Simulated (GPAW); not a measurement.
# TiP (Badengzhuite) (P6_3/mmc) in GPAW: a series of runs

One crystal, TiP (Badengzhuite), is run at these levels: PBEsol, LDA; tasks: band structure.

All numbers are computed with GPAW 26.7.0; they aren't measurements. Logs are shortened: lines on timing, memory, paths and dates and some standing lists are left out, and cuts for length are marked. The log counts tension as positive stress, the text compression.

**1. The structure**

It takes space group P6_3/mmc (No. 194, hexagonal). The conventional cell has a = 3.513 Å, b = 3.513 Å, c = 11.750 Å, α = 90.00°, β = 90.00°, γ = 120.00°. Around Ti (site symmetry 3m) lie 6 P at 2.50 Å. P (site symmetry -6m2) has 6 Ti at 2.50 Å as nearest neighbours. P (site symmetry -3m) is surrounded by 6 Ti at 2.50 Å.

**2. Band structure, PBEsol**

Contents of run.py:

```python
from ase import Atoms
from ase.dft.bandgap import bandgap
from ase.io import write
from ase.units import GPa
from gpaw import GPAW, PW, setup_paths

setup_paths.insert(0, '.')

atoms = Atoms(['Ti', 'Ti', 'Ti', 'Ti', 'P', 'P', 'P', 'P'],
              cell=[[3.513, 0.0, 0.0],
                    [-1.7565, 3.0423472435, 0.0],
                    [0.0, 0.0, 11.75]],
              scaled_positions=[[0.6666666667, 0.3333333333, 0.875],
                                [0.3333333333, 0.6666666667, 0.375],
                                [0.6666666667, 0.3333333333, 0.625],
                                [0.3333333333, 0.6666666667, 0.125],
                                [0.3333333333, 0.6666666667, 0.75],
                                [0.6666666667, 0.3333333333, 0.25],
                                [0.0, 0.0, 0.5],
                                [0.0, 0.0, 0.0]],
              pbc=True)

calc = GPAW(mode=PW(600),
            xc='PBEsol',
            kpts={'size': (6, 6, 2), 'gamma': True},
            occupations={'name': 'fermi-dirac', 'width': 0.05},
            nbands=61,
            convergence={'density': 1e-05, 'energy': 1e-05},
            maxiter=150,
            txt='gpaw.txt')
atoms.calc = calc
energy = atoms.get_potential_energy()
forces = atoms.get_forces()
stress = atoms.get_stress()
calc.write('gs.gpw')
write('result.traj', atoms)
print(f'Energy: {energy:.6f} eV')
print('Forces (eV/A):')
print(forces.round(4))
print('Stress (GPa):', (stress / GPa).round(3))
print('Fermi level:', round(calc.get_fermi_level(), 4), 'eV')
print(f'Gap: {bandgap(calc)[0]:.4f} eV, direct: {bandgap(calc, direct=True)[0]:.4f} eV')

path = atoms.cell.bandpath('GMKGALHA,LM,KH', npoints=80, eps=1e-4)
bs_calc = calc.fixed_density(kpts=path, symmetry='off', nbands=89,
                             convergence={'bands': 'CBM+6.0', 'eigenstates': 1e-6}, txt='bands.txt')
bs = bs_calc.band_structure()
bs.write('bs.json')
print(f'Gap on the path: {bandgap(bs_calc)[0]:.4f} eV')
```

Potentials or basis: PAW data sets generated in the run's folder for this functional, pw.

Run with:

```sh
$ gpaw-setup -f PBEsol P Ti
$ OMP_NUM_THREADS=1 python run.py
```

gpaw.txt:

```text
__  _  _
 | _ |_)|_||  |
 |__||  | ||/\| - 26.7.0

Input parameters:
  mode=PW(ecut=600.0),
  convergence={'density': 1e-05, 'energy': 1e-05},
  kpts=MonkhorstPack(size=(6, 6, 2), gamma=True),
  maxiter=150,
  nbands=61,
  occupations=Occupations(name='fermi-dirac', width=0.05),
  xc=XC(name='PBEsol')

Diagonalizing LCAO Hamiltonian
Converting LCAO to pw mode

            Ti
         P

            Ti

       P Ti

            P
         Ti

       P

Atoms  # Å, Bohr magnetons
|   | symbol |         x |        y |         z |    initial magnetic moments |
|---|--------|-----------|----------|-----------|-----------------------------|
| 0 |     Ti |  1.756500 | 1.014116 | 10.281250 | ( 0.0000,  0.0000,  0.0000) |
| 1 |     Ti | -0.000000 | 2.028231 |  4.406250 | ( 0.0000,  0.0000,  0.0000) |
| 2 |     Ti |  1.756500 | 1.014116 |  7.343750 | ( 0.0000,  0.0000,  0.0000) |
| 3 |     Ti | -0.000000 | 2.028231 |  1.468750 | ( 0.0000,  0.0000,  0.0000) |
| 4 |      P | -0.000000 | 2.028231 |  8.812500 | ( 0.0000,  0.0000,  0.0000) |
| 5 |      P |  1.756500 | 1.014116 |  2.937500 | ( 0.0000,  0.0000,  0.0000) |
| 6 |      P |  0.000000 | 0.000000 |  5.875000 | ( 0.0000,  0.0000,  0.0000) |
| 7 |      P |  0.000000 | 0.000000 |  0.000000 | ( 0.0000,  0.0000,  0.0000) |

Unit cell  # Å
| periodic |         x |        y |         z |   lengths |     angles |
|----------|-----------|----------|-----------|-----------|------------|
|      yes |  3.513000 | 0.000000 |  0.000000 |  3.513000 |  90.000000 |
|      yes | -1.756500 | 3.042347 |  0.000000 |  3.513000 |  90.000000 |
|      yes |  0.000000 | 0.000000 | 11.750000 | 11.750000 | 120.000000 |

Number of symmetries: 12
Symmetry operations  # r_c * U_cc + t_c -> r_c
|    | kind |            matrix            |
|----|------|------------------------------|
|  0 |  σ   |  1, 1, 0,  0,-1, 0,  0, 0, 1 |
|  1 |  S6  |  1, 1, 0, -1, 0, 0,  0, 0,-1 |
|  2 |  E   |  1, 0, 0,  0, 1, 0,  0, 0, 1 |
|  3 |  C2  |  1, 0, 0, -1,-1, 0,  0, 0,-1 |
|  4 |  C2  |  0, 1, 0,  1, 0, 0,  0, 0,-1 |
|  5 |  C3  |  0, 1, 0, -1,-1, 0,  0, 0, 1 |
|  6 |  S6  |  0,-1, 0,  1, 1, 0,  0, 0,-1 |
|  7 |  σ   |  0,-1, 0, -1, 0, 0,  0, 0, 1 |
|  8 |  σ   | -1, 0, 0,  1, 1, 0,  0, 0, 1 |
|  9 |  i   | -1, 0, 0,  0,-1, 0,  0, 0,-1 |
| 10 |  C3  | -1,-1, 0,  1, 0, 0,  0, 0, 1 |
| 11 |  C2  | -1,-1, 0,  0, 1, 0,  0, 0,-1 |

BZ-sampling:
  Number of BZ points: 72
  Number of IBZ points: 14

  Monkhorst-Pack size: [6, 6, 2]
  Monkhorst-Pack shift: [0.08333333333333333, 0.08333333333333333, 0.25]

K-points  # in reciprocal-cell coordinates
|     |                                coordinates |     weight |
|-----|--------------------------------------------|------------|
|   0 | (  0.00000000,   0.00000000,   0.00000000) | 0.01388889 |
|   1 | (  0.00000000,   0.00000000,   0.50000000) | 0.01388889 |
|   2 | (  0.16666667,   0.00000000,   0.00000000) | 0.08333333 |
|   3 | (  0.16666667,   0.00000000,   0.50000000) | 0.08333333 |
|   4 | (  0.33333333,  -0.16666667,   0.00000000) | 0.08333333 |
|   5 | (  0.33333333,  -0.16666667,   0.50000000) | 0.08333333 |
|   6 | (  0.33333333,   0.00000000,   0.00000000) | 0.08333333 |
|   7 | (  0.33333333,   0.00000000,   0.50000000) | 0.08333333 |
|   8 | (  0.33333333,   0.33333333,   0.00000000) | 0.02777778 |
|   9 | (  0.33333333,   0.33333333,   0.50000000) | 0.02777778 |
| ... |                                            |            |
|  13 | (  0.50000000,   0.50000000,   0.50000000) | 0.04166667 |

Plane wave coefficients: 4216
Cutoff: 600.0 eV

Spin-components: 1 (collinear spins)
Bands:           61
Projectors:      44
Spin-degeneracy: 2
Datatype:        complex128

Parallelization:
  kpt:    1
  domain: 1
  band:   1

Density:
  Valence electrons: 68.0
  Components: 1
  Grid points: [20 20 70]
  Charge: 0.0  # |e|

Potential:
  Grid points: [20 20 70]

species:
  Ti:
    name:    Titanium
    Z:       22.0
    valence: 12
    core:    10
    charge:  0.0  # [|e|]
    compensation charges:
      type: gauss
      rc: 0.38  # [Å]
      lmax: 2
    cutoffs:
      filter: 2.23  # [Å]
      core: 1.02  # [Å]
    projectors
    | kind |    occ | energy [eV] | rcut [Å] |
    |------|--------|-------------|----------|
    |   3s |  2.000 |     -62.441 |    1.270 |
    |   4s |  2.000 |      -4.477 |    1.270 |
    |   3p |  6.000 |     -38.776 |    1.058 |
    |   4p |  0.000 |      -1.449 |    1.058 |
    |   3d |  2.000 |      -4.275 |    1.058 |
    |    d |        |      22.937 |    1.058 |

    Using partial waves for Ti as LCAO basis

  P:
    name:    Phosphorus
    Z:       15.0
    valence: 5
    core:    10
    charge:  0.0  # [|e|]
    compensation charges:
      type: gauss
      rc: 0.30  # [Å]
      lmax: 2
    cutoffs:
      filter: 1.69  # [Å]
      core: 1.81  # [Å]
    projectors
    | kind |    occ | energy [eV] | rcut [Å] |
    |------|--------|-------------|----------|
    |   3s |  2.000 |     -13.916 |    0.953 |
    |   3p |  3.000 |      -5.479 |    0.953 |
    |    s |        |      13.296 |    0.953 |
    |    p |        |      21.732 |    0.953 |
    |    d |        |       0.000 |    0.953 |

    Using partial waves for P as LCAO basis

Reference energy: -129938.557562  # eV

eigensolver:
  PPCG
  Converge bands: occupied
  niter=2

density mixing:
  MSR1-Mixer
  Pratt-step length: 0.05
  Maximum mixing coefficient: 0.75
  Old densities: 10
  SVD Regularization: 0.005
  Good broyden scale: 1.0
  Trust region scale: 1.0
  Backstep threshold: 4.0
  History deletion threshold: 6.0
  Fourier metric: weight=20.0, sigma=0.015

occupation numbers:
  Fermi-Dirac:
    width: 0.0500  # eV

poisson solver:
  ecut: 4800.0  # eV

xc functional:
  name: PBEsol with 2 nearest neighbor stencil

convergence criteria:
- Maximum integral of absolute [dens]ity change: 1e-05 electrons / valence electron
- Maximum [total energy] change in last 3 cyles: 1e-05 eV / valence electron
- Maximum integral of absolute [eigenst]ate change: 4e-08 eV^2 / valence electron
maximum number of iterations: 150

SCF iterations
|iter     | |      energy | eigst |  dens |
|---------|-|-------------|-------|-------|
|iter:   1| |  -62.607795 | +0.48 |       |
|iter:   2| |  -62.274622 | -1.50 | -1.14 |
|iter:   3| |  -61.395606 | -1.41 | -1.22 |
|iter:   4| |  -61.387979 | -2.40 | -1.61 |
|iter:   5| |  -61.542044 | -2.69 | -1.87 |
|iter:   6| |  -61.408313 | -2.95 | -1.76 |
|iter:   7| |  -61.399822 | -4.00 | -2.29 |
|iter:   8| |  -61.399926 | -4.66 | -2.89 |
|iter:   9| |  -61.399980c| -5.36 | -3.38 |
|iter:  10| |  -61.399977c| -6.52 | -4.11 |
|iter:  11| |  -61.399977c| -7.46c| -4.54 |
|iter:  12| |  -61.399976c| -7.78c| -4.87 |
|iter:  13| |  -61.399976c| -8.10c| -5.42c|

Converged in 13 steps
Energy contributions relative to reference atoms: (reference = -129938.557562)

Energy contributions:
  Kinetic:          50.285353
  Coulomb:         -50.451652
  Zero:             -0.038553
  External:          0.000000
  Xc:              -61.174174
  Entropy:          -0.041903
  Spinorbit:         0.000000
  ----------------------------
  Free energy:     -61.420928
  Extrapolated:    -61.399976

dipole moment: (-9.493491, -16.443209, -31.753057)  # |e|*Ang

Fermi level: 8.973
Eigenvalues  # (at kpt = [0.000, 0.000, 0.000])
| band index |      eig [eV] | occ [0-2] |
|------------|---------------|-----------|
|          0 |       -48.007 |     2.000 |
|        ... |               |           |
|         26 |         6.812 |     2.000 |
|         27 |         6.847 |     2.000 |
|         28 |         6.847 |     2.000 |
|         29 |         7.897 |     2.000 |
|         30 |         8.691 |     1.993 |
|         31 |         8.691 |     1.993 |
[... 8 lines left out ...]
|         40 |         9.760 |     0.000 |
|         41 |         9.760 |     0.000 |
|        ... |               |           |
|         60 |        19.388 |     0.000 |

No gap
No difference between direct/indirect transitions

Forces  # eV/Ang
|        x |        y |        z |
|----------|----------|----------|
| -0.00000 | -0.00000 |  1.37317 |  # Ti   0
|  0.00000 |  0.00000 |  1.37313 |  # Ti   1
|  0.00000 | -0.00000 | -1.37313 |  # Ti   2
|  0.00000 |  0.00000 | -1.37317 |  # Ti   3
|  0.00000 |  0.00000 | -0.00000 |  # P    4
| -0.00000 | -0.00000 |  0.00000 |  # P    5
|  0.00000 | -0.00000 |  0.00000 |  # P    6
| -0.00000 |  0.00000 |  0.00000 |  # P    7

Stress tensor  # eV/Ang^3
|        x |         y |         z |
|----------|-----------|-----------|
| 0.034810 |  0.000000 |  0.000000 |
| 0.000000 |  0.034810 | -0.000000 |
| 0.000000 | -0.000000 |  0.023710 |

# Writing to gs.gpw (mode='')
```

It took 6.1 min on 1 thread of Arm Neoverse V2, shared host; peak memory 0.9 GiB.

Results:

| Quantity | Value |
| --- | --- |
| Free energy | -61.4209 eV |
| Pressure | -5.0 GPa |
| Largest force | 1.373 eV/Å |
| Band gap along the path | none (metal or under the smearing width) |

Forces in eV/Å, atoms in the order of the input:
```
Ti   0.000  0.000  1.373
Ti   0.000  0.000  1.373
Ti   0.000  0.000 -1.373
Ti   0.000  0.000 -1.373
P    0.000  0.000  0.000
P    0.000  0.000  0.000
P    0.000  0.000  0.000
P    0.000  0.000  0.000
```

Levels at the corners of the path, in eV from the Fermi level:
```csv
point,band 32,band 33,band 34,band 35,band 36,band 37
Γ,-0.28,-0.21,-0.21,0.38,0.38,0.48
M,-1.83,-1.41,-0.59,-0.08,0.91,1.27
K,-2.98,0.21,0.74,0.74,0.93,1.08
Γ,-0.28,-0.21,-0.21,0.38,0.38,0.48
A,-1.13,-0.10,-0.10,-0.10,-0.10,0.56
L,-1.82,-1.33,-1.33,0.71,0.71,1.38
H,-2.78,0.46,0.46,0.84,0.84,0.90
A,-1.13,-0.10,-0.10,-0.10,-0.10,0.56
L,-1.82,-1.33,-1.33,0.71,0.71,1.38
M,-1.83,-1.41,-0.59,-0.08,0.91,1.27
K,-2.98,0.21,0.74,0.74,0.93,1.08
H,-2.78,0.46,0.46,0.84,0.84,0.90
```

Caveat: the cell's inner coordinates are idealised or old, which leaves forces on the atoms.

**3. Band structure, LDA**

Changes to run.py since step 2:

```diff
@@ -4,5 +4,3 @@
 from ase.units import GPa
-from gpaw import GPAW, PW, setup_paths
-
-setup_paths.insert(0, '.')
+from gpaw import GPAW, PW
 
@@ -23,3 +21,3 @@
 calc = GPAW(mode=PW(600),
-            xc='PBEsol',
+            xc='LDA',
             kpts={'size': (6, 6, 2), 'gamma': True},
```

Potentials or basis: the program's PAW data sets (release 1.2.1) made for this functional, pw.

Run with:

```sh
$ OMP_NUM_THREADS=1 python run.py
```

Wall time 5.6 min (1 thread of Arm Neoverse V2, shared host); peak memory 0.89 GiB.

Results (log left out):

- Free energy: -63.8049 eV
- Pressure: -8.3 GPa
- Largest force: 1.345 eV/Å
- Band gap along the path: none (metal or under the smearing width)

Forces on the atoms (eV/Å):
```
Ti   0.000  0.000  1.345
Ti   0.000  0.000  1.345
Ti   0.000  0.000 -1.345
Ti   0.000  0.000 -1.345
P    0.000  0.000  0.000
P    0.000  0.000  0.000
P    0.000  0.000  0.000
P    0.000  0.000  0.000
```

Stress tensor (GPa, compression positive):
```
-8.76  0.00  0.00
 0.00 -8.76  0.00
 0.00  0.00 -7.43
```

Levels at the corners of the path, in eV from the Fermi level:
```tsv
point	band 31	band 32	band 33	band 34	band 35	band 36	band 37	band 38
Γ	-0.29	-0.29	-0.22	-0.22	0.37	0.37	0.50	0.62
M	-2.43	-1.80	-1.36	-0.57	-0.08	0.91	1.26	1.40
K	-2.94	-2.94	0.22	0.73	0.73	0.92	1.07	1.15
Γ	-0.29	-0.29	-0.22	-0.22	0.37	0.37	0.50	0.62
A	-1.12	-1.12	-0.10	-0.10	-0.10	-0.10	0.57	0.57
L	-1.77	-1.77	-1.31	-1.31	0.71	0.71	1.38	1.38
H	-2.74	-2.74	0.45	0.45	0.83	0.83	0.89	0.89
A	-1.12	-1.12	-0.10	-0.10	-0.10	-0.10	0.57	0.57
L	-1.77	-1.77	-1.31	-1.31	0.71	0.71	1.38	1.38
M	-2.43	-1.80	-1.36	-0.57	-0.08	0.91	1.26	1.40
K	-2.94	-2.94	0.22	0.73	0.73	0.92	1.07	1.15
H	-2.74	-2.74	0.45	0.45	0.83	0.83	0.89	0.89
```

Caveat: the cell's inner coordinates are idealised or old, which leaves forces on the atoms.
